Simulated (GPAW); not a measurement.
FeI2:

```
I Fe
1.0
     4.04000    0.00000    0.00000
    -2.02000    3.49874    0.00000
     0.00000    0.00000    6.75000
I Fe
2 1
Direct
  0.66667 0.33333 0.75000
  0.33333 0.66667 0.25000
  0.00000 0.00000 0.00000
```

```yaml
Program: GPAW 26.7.0
Task: relaxation of cell and atoms
Functional: PBE
Dispersion: D3
Potentials_or_basis: GPAW PAW data sets (gpaw-data 1.2.1)
Cutoff: 600 eV
Basis: pw
k_mesh: 5 × 5 × 3
Occupations: fermi-dirac, width 0.05 eV
Spin: collinear spin, ferromagnetic start
Starting_moments: "[0.0, 0.0, 3.0] μB"
```

At the start: pressure -1.8 GPa; volume 31.80 Å³/atom.

**Question.** Where does the relaxation end?

**Answer.** Over 14 steps the energy falls by 16.7 meV/atom and the volume is 31.34 Å³/atom (-1.5 %); space group P-3m1 (No. 164, to 0.05 Å); moment 4.00 μB per cell.

Step by step:
```tsv
step	energy change (eV)	largest force (eV/Å)	pressure (GPa)	volume (Å³)
1	0.0000	0.5375	-1.85	95.41
2	-0.0131	0.4661	-1.56	94.91
3	-0.0464	0.0224	0.49	92.06
4	-0.0468	0.0621	0.08	92.48
5	-0.0470	0.0461	0.14	92.44
6	-0.0475	0.0078	0.26	92.48
7	-0.0482	0.0202	0.30	92.71
8	-0.0492	0.0407	0.20	93.41
9	-0.0497	0.0285	0.04	93.91
10	-0.0498	0.0133	-0.04	94.09
11	-0.0498	0.0039	-0.07	94.12
12	-0.0499	0.0050	-0.09	94.12
13	-0.0500	0.0123	-0.09	94.08
14	-0.0501	0.0114	-0.05	94.01
```

Final structure:
```
I Fe
1.0
     4.00025    0.00000    0.00000
    -2.00013    3.46432    0.00000
     0.00000    0.00000    6.78375
I Fe
2 1
Cartesian
  2.0001 1.1548 5.1629
  0.0000 2.3095 1.6208
  0.0000 0.0000 0.0000
```

Caveat: the k mesh is coarse; each step starts from the last one's moments, so a moment once lost doesn't come back; the real-space grid changes only in steps as the cell moves.

The PBE+D3 cell relaxation behind this (3 atoms in its input) took 4.4 min (wall time) on one thread of Intel Xeon Platinum 8581C (Emerald Rapids). The host was shared, so the time is rough.
